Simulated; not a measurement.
Write the native input for the program that does the following.

```yaml
Task: single point
Functional: PBEsol
Potentials_or_basis: built-in PAW
Cutoff: "420 eV (not typed: the program's choice for these potentials)"
k_mesh: 10 × 10 × 6
Occupations: fermi-dirac, width 0.05 eV
Spin: no spin polarisation
```

TiNb:

```xyz
2
Lattice="1.6410 -2.3180 0.0000 1.6410 2.3180 0.0000 0.0000 0.0000 4.6459" Properties=species:S:1:pos:R:3 pbc="T T T"
Nb    0.0168   -0.0295   -0.0170
Ti    1.6758   -0.0268    2.3099
```

The cell comes from a database or a generator and needn't be the stable form of this composition.

The cell isn't the ideal one: atoms moved at random, drawn with an rms of 0.05 Å.

The input as run:

input.yaml

```yaml
crystal:
  lattice:
    - [1.64100443, -2.31804545, 0.0]
    - [1.64100443, 2.31804545, 0.0]
    - [0.0, 0.0, 4.64594597]
  atoms:
    - { symbol: Nb, position: [0.011466, -0.001246, -0.003653] }
    - { symbol: Ti, position: [0.516398, 0.504832, 0.497196] }
hamiltonian:
  xc: pbesol
  pseudopotentials: { kind: paw }
kpoints:
  mp_grid: { grid: [10, 10, 6] }
scf:
  occupations: { method: fermi_dirac, width: 0.05 }
output:
  forces: true
  stress: true
  eigenvalues: true
  write_density: true
  write_potential: true
  elf: true
  volumetric_format: npy
```

Potentials or basis: built-in PAW.

Run with:

```console
$ dft run input.yaml --threads 2 --pin off --max-ram 5632MiB --backend cpu --events-out ev --progress --plain --runs-dir out
```

Results of the run:

```
Pressure               : -5.8 GPa
Largest force          : 0.058 eV/Å
Band gap on the k mesh : none (metal or under the smearing width)
```

Caveat: the PAW data sets come from PBE, with cores solved anew for the run's functional, which leaves a small shift of forces and pressure.

Wall time 8.5 s on 2 threads of Intel(R) Xeon(R) Platinum 8488C (Sapphire Rapids), on a shared host, peak memory 0.53 GiB.
